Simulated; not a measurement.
Crystal: CsO2.

```
Cs O
1.0
    -2.23850    2.23850    3.67500
     2.23850   -2.23850    3.67500
     2.23850    2.23850   -3.67500
Cs O
1 2
Direct
  0.00000 0.00000 0.00000
  0.58110 0.58110 0.00000
  0.41890 0.41890 0.00000
```

Base run:

- Program: an electronic-structure code
- Functional: PBEsol
- Potentials or basis: built-in PAW
- Cutoff: 420 eV
- Density cutoff: 1680 eV
- k mesh: 8 × 8 × 8
- Occupations: fermi-dirac, width 0.05 eV
- Spin: no spin polarisation

Its results: band gap on the k mesh none (metal or under the smearing width); pressure 5.4 GPa; largest force 8.608 eV/Å.

**Question.** After a change of settings the same cell gave: band gap on the k mesh none (metal or under the smearing width); pressure 3.0 GPa; largest force 7.796 eV/Å. Which change was it?
A. functional from PBEsol to LDA
B. functional from PBEsol to BLYP
C. functional from PBEsol to r2SCAN; cutoff from 420 eV to 500 eV; density cutoff from 1680 eV to 2000 eV

**Answer.** A.

LDA binds more tightly than PBEsol, so the same cell stands under less pressure.

Caveats: an odd number of electrons without spin polarisation forces a metal; a magnetic or distorted state may lie lower; the PAW data sets come from PBE, with cores solved anew for the run's functional, which leaves a small shift of forces and pressure.

Not every run made on this cell is shown here.

Wall-clock times with 3 atoms in the input: PBEsol band structure, 4.4 s; LDA band structure, 4.5 s; BLYP band structure, 5.8 s; r2SCAN band structure, 10 s. They ran on 2 threads of Arm Neoverse V2. This isn't a like-for-like benchmark. The hosts were shared, so the times are rough. The program was a development build.
